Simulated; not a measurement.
CsCl, DFT, LDA, all-electron PAW with datasets made for the crystal, scalar-relativistic, run on 1 thread of Arm Neoverse V2 on a shared host.

The cell is COD entry 9008620, as deposited and not checked against the literature; nothing was relaxed. The listed cell was then made from it by scaling, straining or moving an atom.

Command: `dft run input.yaml --threads 1 --pin off --max-ram 3072MiB --backend cpu --events-out ev --progress --plain --runs-dir out`

```yaml
crystal:
  lattice:
    - [0.0, 3.51, 3.4749]
    - [3.51, 0.0, 3.4749]
    - [3.51, 3.51, 0.0]
  atoms:
    - { symbol: Cs, position: [0.0, 0.0, 0.0] }
    - { symbol: Cl, position: [0.5, 0.5, 0.5] }
kpoints:
  mp_grid: { grid: [6, 6, 6] }
scf:
  occupations: { method: fermi_dirac, width: 0.02 }
hamiltonian:
  xc: lda
  pseudopotentials: { kind: all_electron, datasets: crystal }
output:
  forces: true
  stress: true
  eigenvalues: true
  efg: { contact_densities: true }
```

(1) How large is the problem that the program sets up?

(2) Estimate the wall time and the peak memory.

(3) And the same cell and mesh by frozen-core PAW, asked for forces, stress, eigenvalues, efg, on the same hardware?

Results:

(1) 30 irreducible k-points, 537 plane waves at Γ, 12 bands.

(2) 4.7 s of wall time for 9 SCF iterations, with a peak of 0.39 GiB. Times on shared machines scatter by tens of per cent.

(3) 3.4 s, peak memory 0.38 GiB.
